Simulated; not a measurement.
Ac:

```
Ac
1.0
     0.00000    2.65550    2.65550
     2.65550    0.00000    2.65550
     2.65550    2.65550    0.00000
Ac
1
Direct
  0.00000 0.00000 0.00000
```

Base run:

| Quantity | Value |
| --- | --- |
| Program | unnamed code |
| Functional | r2SCAN |
| Potentials or basis | built-in PAW earlier set |
| Cutoff | 590 eV |
| Density cutoff | 2950 eV |
| k mesh | 9 × 9 × 9 |
| Occupations | fermi-dirac, width 0.05 eV |
| Spin | no spin polarisation |

Its results: band gap on the k mesh none (metal or under the smearing width); pressure 6.3 GPa.

Task: After a change of settings the same cell gave: band gap on the k mesh none (metal or under the smearing width); pressure 5.8 GPa. Which change was it?
A. functional from r2SCAN to LDA
B. functional from r2SCAN to BLYP
C. functional from r2SCAN to PBEsol; spin from no spin polarisation to spin-orbit coupling, no magnetisation
D. k mesh from 9 × 9 × 9 to 7 × 7 × 7

Result: D.

Caveats: the magnetic or orbital state may not be the lowest; spin-orbit coupling is left out, which moves the levels of the heavy elements; the PAW data sets come from PBE, with cores solved anew for the run's functional, which leaves a small shift of forces and pressure.

Not every run made on this cell is shown here.

Timing: 7 timed runs behind this took 0.99 to 34 s of wall time each (median 3.5 s), on 2 threads of AMD EPYC 9R45 (Zen 5) or Arm Neoverse V1. Among them: BLYP band structure, 0.99 s; r2SCAN band structure with spin-orbit coupling, 34 s. This isn't a like-for-like benchmark. The hosts were shared with other jobs. The program was a development build.
